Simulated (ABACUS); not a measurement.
Runs of ABACUS 3.10.1 on Mo. It takes space group Im-3m (No. 229, cubic). Conventional cell: a = 3.168 Å, b = 3.168 Å, c = 3.168 Å, α = 90.00°, β = 90.00°, γ = 90.00°. Mo (site symmetry m-3m) is surrounded by 8 Mo at 2.74 Å. 

```tsv
task	level	potentials or basis	spin	cell	k mesh	cutoff (eV)	orbital files	path	points for each segment of the path	SCF threshold on the density	eigensolver	gap on the mesh (eV)	pressure (GPa)	relaxed volume (Å³/atom)
relaxation of cell and atoms	HCTH407	unnamed-code NC PBE, plane waves	off	relaxed	10 × 10 × 10	1102	-	-	-	1e-08	dav	none	0.0	15.28
single point	PBE	SPMS ONCV 1.0 PBE, plane waves	off	as given	10 × 10 × 10	1102	-	-	-	1e-08	dav	none	-1.8	-
single point	PBE	PseudoDojo NC FR 0.4 PBE standard, DZP LCAO (the cutoffs set its grid)	SOC, no magnetisation	as given	8 × 8 × 8	1361	Mo Mo_confined-atom_7au_3s2p2d1f.orb	-	-	1e-07	genelpa	none	(a)	-
relaxation of cell and atoms	PBE	SPMS ONCV 1.0 PBE, plane waves	off	relaxed	10 × 10 × 10	1102	-	-	-	1e-08	dav	none	0.0	(b)
single point	MS2	SG15 ONCV 1.2 PBE, plane waves	off	as given	8 × 8 × 8	1279	-	-	-	1e-08	dav	none	128.4	-
single point	HCTH407	unnamed-code NC PBE, plane waves	off	as given	10 × 10 × 10	1102	-	-	-	1e-08	dav	none	-9.8	-
```

Alike in all rows: smearing fermi-dirac 0.05 eV.

**Question.** Fill in the values left out.

**Answer.** (a) -0.3; (b) 15.78.

Caveats: the potentials were made for another functional, which shifts forces and pressure (some runs); the atomic orbitals were generated for these runs and aren't a published set (some runs); the basis of atomic orbitals isn't converged, which shifts pressures, moduli and gaps (some runs); the pressure on the cell as given is tens of GPa (some runs).

A k mesh can miss the band edges, and rows without SOC leave out spin-orbit coupling on Mo.

A gap of «none» marks a metal or a gap under the smearing width.

Wall times: PBE band structure, 5.5 s; HCTH407 band structure, 5.8 s; PBE cell relaxation, 6 s; MS2 band structure, 10 s; HCTH407 cell relaxation, 14 s; PBE band structure with spin-orbit coupling, 28 s. They ran on 4 MPI ranks of AMD EPYC 7R13 (Zen 3) or Intel Xeon Platinum 8488C (Sapphire Rapids). Each time covers all that its run computed. The hosts were shared, so the times are rough.
